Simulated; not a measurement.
Runs of the program on TaC. Symmetry: Fm-3m, No. 225, cubic system. The conventional cell has a = 4.446 Å, b = 4.446 Å, c = 4.446 Å, α = 90.00°, β = 90.00°, γ = 90.00°. Ta (site symmetry m-3m) is surrounded by 6 C at 2.22 Å. C (site symmetry m-3m) is surrounded by 6 Ta at 2.22 Å.

```tsv
task	level	cell	cutoff (eV)	smearing	gap on the mesh (eV)	pressure (GPa)	relaxed volume (Å³/atom)
relaxation of cell and atoms	revPBE+D4	relaxed	-	fermi-dirac 0.05 eV	-	0.0	11.04
relaxation of cell and atoms	RPBE+D3(BJ)	relaxed	-	fermi-dirac 0.05 eV	-	0.0	(a)
single point	PBE	as given	330	gaussian 0.024 eV	none	6.5	-
relaxation of cell and atoms	revPBE+D3(BJ)	relaxed	-	fermi-dirac 0.05 eV	-	0.0	10.87
single point	PBE	as given	330	gaussian 0.017 eV	none	6.5	-
```

Alike in all rows: potentials or basis all-electron LAPW, scalar-relativistic; no spin polarisation; k mesh 10 × 10 × 10; basis error allowed 0.001 eV/atom.

Q: Estimate the missing entries.

A: (a) 10.02.

A k mesh can miss the band edges, and the runs leave out spin-orbit coupling on Ta.

A gap of «none» marks a metal or a gap under the smearing width.

Time and hardware: 5 timed runs behind this (inputs of 2 atoms) took 7.9 to 28 s of wall time each (median 19 s), on one thread of Intel Xeon Platinum 8488C (Sapphire Rapids). For example: PBE single point (2 runs), 7.9 to 8 s each; RPBE+D3(BJ) cell relaxation, 28 s. Each time covers all that its run computed. The hosts were shared, and the program was a development build.
